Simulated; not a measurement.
## Sr2SnO4: what symmetry allows forces and stress to be

```
Sr Sn O
1.0
    -1.93348    1.93348    6.56497
     1.93348   -1.93348    6.56497
     1.93348    1.93348   -6.56497
Sr Sn O
2 1 4
Direct
  0.35237 0.35237 0.00000
  0.64763 0.64763 0.00000
  0.00000 0.00000 0.00000
  0.14409 0.14409 0.00000
  0.85591 0.85591 0.00000
  0.00074 0.50074 0.50000
  0.49926 0.99926 0.50000
```

These are results of DFT r2SCAN, scalar-relativistic, plane waves, PAW, not measurements.

Plane waves to 500 eV, a k mesh through Γ of 8×8×8 on the computed 7-atom cell and Gaussian smearing (0.02 eV); no spin polarisation.

This distorted cell has space group I-4m2, with 8 operations.

Question: Without a calculation: in which directions can each atom feel a force?

Answer: A force must be left unchanged by every operation that keeps its atom in place, so it lies in the space that those operations leave fixed. Atoms that the group maps onto each other feel forces of one size.
| atom | site symmetry | operations at the site | equivalent to atom | allowed force (Cartesian) |
| --- | --- | --- | --- | --- |
| Sr1 | 2mm. | 4 | 1 | along (0.00, 0.00, 1.00) |
| Sr2 | 2mm. | 4 | 1 | along (0.00, 0.00, 1.00) |
| Sn3 | -4m2 | 8 | 3 | none |
| O4 | 2mm. | 4 | 4 | along (0.00, 0.00, 1.00) |
| O5 | 2mm. | 4 | 4 | along (0.00, 0.00, 1.00) |
| O6 | 2mm. | 4 | 6 | along (0.00, 0.00, 1.00) |
| O7 | 2mm. | 4 | 6 | along (0.00, 0.00, 1.00) |

That leaves 3 independent force components of 21. A relaxation in this cell that keeps the symmetry moves the atoms in these directions alone.

Question: And the stress tensor?

Answer: It must be invariant under the point group, which leaves 2 independent components: yz, xz, xy vanish; xx = yy.

Question: Do the computed values obey this?

Answer: Yes. Forces (eV/Å):
```
Sr1  0.000  0.000  0.626
Sr2  0.000  0.000 -0.626
Sn3  0.000  0.000  0.000
O4   0.000  0.000  5.610
O5   0.000  0.000 -5.610
O6   0.000  0.000 -0.022
O7   0.000  0.000  0.022
```

Stress (GPa, compression positive, xx yy zz yz xz xy): 17.87 17.87 20.99 0.00 0.00 0.00. The program imposes the same operations on density, forces and stress, so this confirms the analysis and is no independent test of the calculation.

Cost: 1 run of about 0.8 core-minutes, on Arm Neoverse V2 (shared hosts).